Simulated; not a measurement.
# CsH: pressure up to the limit of the methods

The task here is to estimate one member of a computed series from the others.

Computed with an electronic-structure code (DFT, PBEsol, PAW with the program's default frozen-core files, scalar-relativistic, unless a step's input says otherwise).

### The system as given

It takes space group Fm-3m (No. 225, cubic). Conventional cell: a = 6.376 Å, b = 6.376 Å, c = 6.376 Å, α = 90.00°, β = 90.00°, γ = 90.00°. Cs (site symmetry m-3m) has 6 H at 3.19 Å as nearest neighbours. Around H (site symmetry m-3m) lie 6 Cs at 3.19 Å.

As a file:

```
CELL_PARAMETERS angstrom
0.00000 3.18800 3.18800
3.18800 0.00000 3.18800
3.18800 3.18800 0.00000
ATOMIC_POSITIONS crystal
Cs 0.00000 0.00000 0.00000
H 0.50000 0.50000 0.50000
```

Whether this phase is the stable one at these pressures isn't tested.

Atoms are numbered in the order of the input: Cs1, H2.

Set-up of the first run:

Input file input.yaml:

```yaml
crystal:
  lattice:
    - [0.0, 3.188, 3.188]
    - [3.188, 0.0, 3.188]
    - [3.188, 3.188, 0.0]
  atoms:
    - { symbol: Cs, position: [0.0, 0.0, 0.0] }
    - { symbol: H, position: [0.5, 0.5, 0.5] }
kpoints:
  mp_grid: { grid: [8, 8, 8] }
scf:
  occupations: { method: fermi_dirac, width: 0.03 }
hamiltonian:
  xc: pbesol
  pseudopotentials: { kind: paw }
output:
  forces: true
  stress: true
relax:
  f_tol: 0.01
  max_steps: 30
```

Started as:

```bash
$ dft run input.yaml --threads 1 --pin off --max-ram 2048MiB --backend cpu --events-out ev --progress --plain --runs-dir out
```

Steps of the session up to this table: Atoms relaxed at the given volume, PAW; Volume scaled by 1, PAW; Atoms relaxed at 0.85 of the volume, PAW; Volume scaled by 0.85, PAW; Atoms relaxed at 0.75 of the volume, PAW; Volume scaled by 0.75, PAW; Atoms relaxed at 0.7 of the volume, PAW; Volume scaled by 0.7, PAW.

One of the session's tables, all rows but one given; the rest of the session is left out.

| method | volume over the first | volume (Å³/atom) | pressure (GPa) | gap (eV) |
| --- | --- | --- | --- | --- |
| PAW | 1 | 32.401 | -0.52 | 2.15 |
| PAW | 0.85 | 27.541 | 1.28 | 1.89 |
| PAW | 0.75 | ? | ? | ? |
| PAW | 0.7 | 22.681 | 5.18 | 1.46 |

**Question.** Estimate the row for PAW, 0.75.

**Answer.** volume (Å³/atom): 24.301; pressure (GPa): 3.52; gap (eV): 1.62. In the column «volume (Å³/atom)» it lies between PAW, 0.7 (22.681) and PAW, 0.85 (27.541).

To keep in mind: Warnings in the runs' records: stress scf threshold loose.

Cost: 8 timed runs behind this (inputs of 2 atoms) needed 0.62 to 1.1 s of wall time each (median 0.86 s), on one thread of AMD EPYC 9R45 (Zen 5). The hosts were shared, so the times are rough. The program was a development build.
